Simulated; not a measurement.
**Property card for KMnSb**

These are results of DFT PBEsol, scalar-relativistic, plane waves, PAW, not measurements.

Plane waves to 420 eV, a k mesh through Γ of 8×8×6 on the computed 6-atom cell and Gaussian smearing (0.10 eV); collinear spin from starting moments 0 0 4.12 4.12 0 0 μB.

The structure is relaxed at this level of theory with its symmetry kept. Whether it is the stable form of this composition wasn't checked.

```
K Mn Sb
1.0
     4.54909    0.00000    0.00000
     0.00000    4.54909    0.00000
     0.00000    0.00000    8.15440
K Mn Sb
2 2 2
Direct
  0.00000 0.50000 0.65422
  0.50000 0.00000 0.34578
  0.00000 0.00000 0.00000
  0.50000 0.50000 0.00000
  0.00000 0.50000 0.18228
  0.50000 0.00000 0.81772
```

Question: Formation energy from the elements' standard states (uncorrected)?

Answer: -0.034 eV/atom.

Question: Density of states at the Fermi level?

Answer: 4.25 states/eV per cell.

Question: Löwdin character within 0.5 eV of the Fermi level?

Answer: Mn 3d 61 %, Sb 5p 24 %, unprojected 9 %.

Question: Bader charges (e)?

Answer: K (2 in the cell) 0.69, Mn (2 in the cell) 0.45, Sb (2 in the cell) -1.14.

Question: Total moment?

Answer: 8.24 μB per cell.

Question: Site moments (μB; atoms counted from 1 over the whole cell)?

Answer: Mn (atom 3) 3.75, Mn (atom 4) 3.75, Sb (atom 5) -0.04, Sb (atom 6) -0.04.

Spin-orbit coupling is left out, which matters for the bands of heavy elements. The run saw a state lower than the one given here. Only parallel moments were tried here.

Only this magnetic start was tried.

Cost: 1 run of about 4.6 core-minutes, on Arm Neoverse V1 (shared hosts).